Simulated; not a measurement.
**(Al,In) mixing in the structure of AlP**

Method: DFT PBE, scalar-relativistic, plane waves, PAW. Settings: 420 eV cutoff, 10×10×10 k-mesh, Gaussian smearing of 0.01 eV, no spin polarisation.

The relaxed crystal:

```
Al P
1.0
     0.00000    2.75367   -2.75367
     5.50734    0.00000    0.00000
    -2.75367   -5.50734   -2.75367
Al P
3 3
Direct
  0.00000 0.00000 0.00000
  0.33333 0.33333 0.66667
  0.66667 0.66667 0.33333
  0.83333 0.58333 0.66667
  0.16667 0.91667 0.33333
  0.50000 0.25000 0.00000
```

In takes some of the 3 Al sites (atoms counted from 1 in the order above); cell and atoms are relaxed within the symmetry of each ordered start. The mixing energy is per mixed site over the two end members in this structure and cell, which needn't be the stable phases, so a gain doesn't show that the mixture is stable. These are small ordered cells, not random alloys. Gaps are Kohn–Sham gaps over the whole zone.

**Question.** Give the relaxed cell with In on sites 3.

**Answer.**
```xyz
6
Lattice="0.0000 2.8214 -2.8214 5.6545 0.0000 0.0000 -2.8272 -5.6494 -2.8279" Properties=species:S:1:pos:R:3 pbc="T T T"
Al   -0.0005    0.0213    0.0213
Al   -0.0005   -2.8470   -2.8470
In    2.8209   -0.0022   -2.8236
P     1.3336   -1.4928   -4.3142
P     4.4083   -1.4129   -1.4129
P     1.3336    1.4885   -1.3330
```
Mixing energy 13.1 meV/site, space group Imm2 (44).

Cost: 4 runs of about 12 core-minutes in all, on Intel Xeon Platinum 8488C (Sapphire Rapids) (shared hosts).